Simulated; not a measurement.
Sb₂Au: hydrostatic pressure series

Computed with DFT r2SCAN, scalar-relativistic, plane waves, PAW. (500 eV cutoff, 10×10×10 k-mesh, Gaussian smearing of 0.10 eV, no spin polarisation)

Starting point, cell and atoms relaxed:

```
CELL_PARAMETERS angstrom
0.00000 3.41873 3.41873
3.41873 0.00000 3.41873
3.41873 3.41873 0.00000
ATOMIC_POSITIONS crystal
Sb 0.25000 0.25000 0.25000
Sb 0.75000 0.75000 0.75000
Au 0.00000 0.00000 0.00000
```

Cell and atoms are relaxed at each pressure within the symmetry of the start, at zero temperature, so transitions that lower the symmetry aren't seen. The k-mesh given is that at zero pressure and may differ at others. a, b and c are the lengths of the cell vectors above.

A cell with an odd number of electrons and no spin polarisation is a metal by construction and may be lower with spin. Spin–orbit coupling is left out, which can shift energies with elements as heavy as these.

```
P (GPa) V (Å³/atom) V/V0  a (Å) b (Å) c (Å)
     -3        27.81  1.044  4.905  4.905  4.905
      0        26.64  1.000  4.835  4.835  4.835
      3        25.72  0.966  4.779  4.779  4.779
      8        24.51  0.920  4.702  4.702  4.702
     15        23.23  0.872  4.619  4.619  4.619
     30        21.32  0.800  4.489  4.489  4.489
     60        18.98  0.712  4.318  4.318  4.318
```

Problem. What bulk modulus and pressure derivative fit these points?

Solution. A third-order Birch–Murnaghan fit gives B0 = 79 GPa and B0' = 4.7.

Cost: 7 of the runs behind this (inputs of 3 atoms) took 15 to 32 s of wall time each (median 19 s), on one thread of AMD EPYC 9R45 (Zen 5) or Arm Neoverse V1. Of these: r2SCAN cell relaxation, 32 s. Launch command: `dft run input.yaml --threads 1 --pin off --max-ram 2560MiB --backend cpu --events-out ev --progress --plain --runs-dir out`. The hosts were shared, so the times are rough. The program was a development build.
